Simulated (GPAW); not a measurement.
The system is TiC.

```
Ti C
1.0
     0.00000    2.16572    2.16572
     2.16572    0.00000    2.16572
     2.16572    2.16572    0.00000
Ti C
1 1
Cartesian
  0.0000 0.0000 0.0000
  2.1657 2.1657 2.1657
```

The cell is a database's computed one.

```yaml
Program: GPAW 26.7.0
Task: relaxation of cell and atoms
Functional: PBEsol
Dispersion: D3
Potentials_or_basis: PAW data sets generated in the run's folder for this functional
Cutoff: 800 eV
Basis: pw
k_mesh: 11 × 11 × 11
Occupations: fermi-dirac, width 0.05 eV
Spin: no spin polarisation
```

At the start: pressure -9.9 GPa; volume 10.16 Å³/atom.

How do energy, volume and symmetry change on relaxing?

Over 3 steps the energy falls by 10.9 meV/atom and the volume is 9.76 Å³/atom (-3.9 %); space group Fm-3m (No. 225, to 0.05 Å).

Step by step:
| step | energy change (eV) | largest force (eV/Å) | pressure (GPa) | volume (Å³) |
| --- | --- | --- | --- | --- |
| 1 | 0.0000 | 0.0000 | -9.89 | 20.32 |
| 2 | -0.0131 | 0.0000 | -6.62 | 20.04 |
| 3 | -0.0218 | 0.0000 | 0.28 | 19.53 |

Final structure:
```
Ti C
1.0
     0.00000    2.13732    2.13732
     2.13732    0.00000    2.13732
     2.13732    2.13732    0.00000
Ti C
1 1
Cartesian
  0.0000 0.0000 0.0000
  2.1373 2.1373 2.1373
```

Caveat: the real-space grid changes only in steps as the cell moves; pairwise dispersion overbinds metals, which lowers pressure and volume.

Cost: the PBEsol+D3 cell relaxation behind this (2 atoms in its input) took 41 s of wall time on one thread of Arm Neoverse V2. The host was shared, so the time is rough.
